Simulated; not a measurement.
A sound run on GdB2 (P6/mmm), U = 4 eV on Gd f, orbitals not orthogonalised (DFT, PBE+U, PAW with the program's default frozen-core files, scalar-relativistic):

```yaml
crystal:
  lattice:
    - [3.315, 0.0, 0.0]
    - [-1.6575, 2.8708742135, 0.0]
    - [0.0, 0.0, 3.936]
  atoms:
    - { symbol: Gd, position: [0.0, 0.0, 0.0], spin: 7.0 }
    - { symbol: B, position: [0.3333333333, 0.6666666667, 0.5] }
    - { symbol: B, position: [0.6666666667, 0.3333333333, 0.5] }
magnetization:
  spin_polarized: true
kpoints:
  mp_grid: { grid: [12, 12, 9] }
scf:
  occupations: { method: fermi_dirac, width: 0.03 }
hamiltonian:
  xc: pbe
  pseudopotentials: { kind: paw }
  hubbard: { sites: [{ species: Gd, l: f, u_eff: 4 }], projectors: atomic }
output:
  forces: true
  stress: true
  eigenvalues: true
  hubbard: { sites: [{ species: Gd, l: f }] }
  populations: true
```

It converged in 10 iterations. Site moments (μB): Gd1 7.06, B2 -0.01, B3 -0.01. Cell moment 7.32 μB. Pressure 0.01 GPa.

The input is then changed, output keys apart:

```diff
+  max_iter: 50
+basis:
+  ecutwfc: "50 eV"
```

Question: What does the program do with it?

Answer: The calculation finished and met its thresholds. Free energy -8839.7450 eV against -9645.2993 eV, cell moment 0.00 μB, pressure -1923.85 GPa. These settings were drawn wide on purpose, so the numbers show their effect and aren't offered as converged values. The fault put in on purpose is a cutoff far too low; the log may name another complaint first.
```
Warning: basis.ecutwfc = 50 eV is below the records' recommended 420 eV, and the density's cutoff is lower with it unless basis.ecutrho_ratio is high enough to keep the records' density cutoff: compare with a run at a higher cutoff
Engine: dft
Pseudopotentials: kind: paw
Pseudopotential: Gd, paw, valence charge 18, recommended cutoff 420 eV (normal), Gd.paw
Pseudopotential: B, paw, valence charge 3, recommended cutoff 420 eV (normal), B.paw
Functional definition: PBE
  parameter kappa = 0.804
  parameter beta = 0.06672455060314922
  exchange = pbe_x(kappa = kappa, mu = beta*pi^2/3)
  correlation = pbe_c(beta = beta)
Crystal: 3 atoms, lattice volume = 37.459 Å³
Basis set: ecut = 50 eV, 23 PW (Γ), exchange–correlation on 16×16×20 points (8 copies of the dense FFT grid, shifted against one another)
Bands: 20, of which v1, the nominal top of the filled ones, is band 12 counted from 1 (11 counted from 0)
Symmetry: 24 space group operations
Space group: P6/mmm (ITA 191), of the structure as read, at distance tolerance 3.3e-5 Å
Magnetic group: BNS 191.233 (UNI 1463), of the structure as read, at distance tolerance 3.3e-5 Å
k-points: 95 of 1296
Non-local potential: Gd, projectors of the file, l = 0: 3, l = 1: 2, l = 2: 2, l = 3: 3
Non-local potential: B, projectors of the file, l = 0: 2, l = 1: 2, l = 2: 1
PAW form: soft (Blöchl's): semilocal exchange-correlation on the pseudo side does not see the compensation charge
PAW one-centre angular grid: Gd, 590 points (default); XC on 64 Gauss nodes
PAW one-centre angular grid: B, 110 points (default); XC on 64 Gauss nodes
[...]
--- Forces (eV/Å), atoms counted from 1 ---
  atom   1  Gd     0.00000000     0.00000000     0.00000000
  atom   2  B      0.00000000    -0.00000000     0.00000000
  atom   3  B     -0.00000000     0.00000000     0.00000000
  max |Σ_I F_I| component: 1.36e-31 eV/Å
--- Stress (GPa, compression-positive) ---
    -1938.602296       0.000000       0.000000
       -0.000000   -1938.602296       0.000000
        0.000000       0.000000   -1894.350887
  P = ⅓ Tr σ = -1923.8518 GPa (-19238.518 kbar)
--- Band table (eV; the first three rows and the last of 190) ---
  k-point 0 ↑: bands = ["-69.2446", "-12.8941", "-9.9301", "-9.9301", "10.3736", "18.4869", "21.2158", "21.2158", "22.6399", "23.0747", "23.0747", "26.4128", "26.6835", "28.1579", "28.1579", "30.5627", "30.5627", "35.3233", "35.3233", "35.7821"]
  k-point 1 ↑: bands = ["-69.2160", "-12.8049", "-9.8793", "-9.8793", "10.5148", "18.1980", "21.2968", "21.2968", "22.5137", "22.9444", "22.9444", "26.7972", "27.0886", "27.6841", "27.6841", "31.0373", "31.0373", "34.3063", "36.0935", "36.0935"]
  k-point 2 ↑: bands = ["-77.9718", "-24.0625", "-12.9976", "-12.9976", "10.3618", "17.3124", "18.0928", "18.0928", "18.7710", "20.9170", "20.9170", "26.6520", "26.6520", "27.1298", "27.1345", "32.1199", "32.3148", "32.3148", "35.8212", "37.9641"]
  k-point 94 ↓: bands = ["-86.6137", "-25.4655", "-25.4655", "-19.7579", "13.9196", "13.9196", "15.8043", "15.8043", "17.5624", "19.5557", "21.4886", "21.7076", "21.7076", "26.6973", "26.6973", "33.6122", "33.6122", "34.9868", "36.9487", "36.9487"]
Occupation matrices written to <dir>
--- Löwdin populations: 3 sites ---
  site symbol       q [e]    m [muB]
     0     Gd     18.5999    -0.0000
     1      B      2.6517    -0.0000
     2      B      2.6517    -0.0000
  spilling = 0.004026 (of n_electrons = 24.000000)
```

Cost: of two timed runs behind this (inputs of 3 atoms), the shorter took 0.96 s of wall time and the longer 5.6 s, on 2 threads of Arm Neoverse V2. Launch command: `dft run input.yaml --threads 2 --pin off --max-ram 6144MiB --backend cpu --events-out ev --progress --plain --runs-dir out`. The hosts were shared with other jobs. The program was a development build.
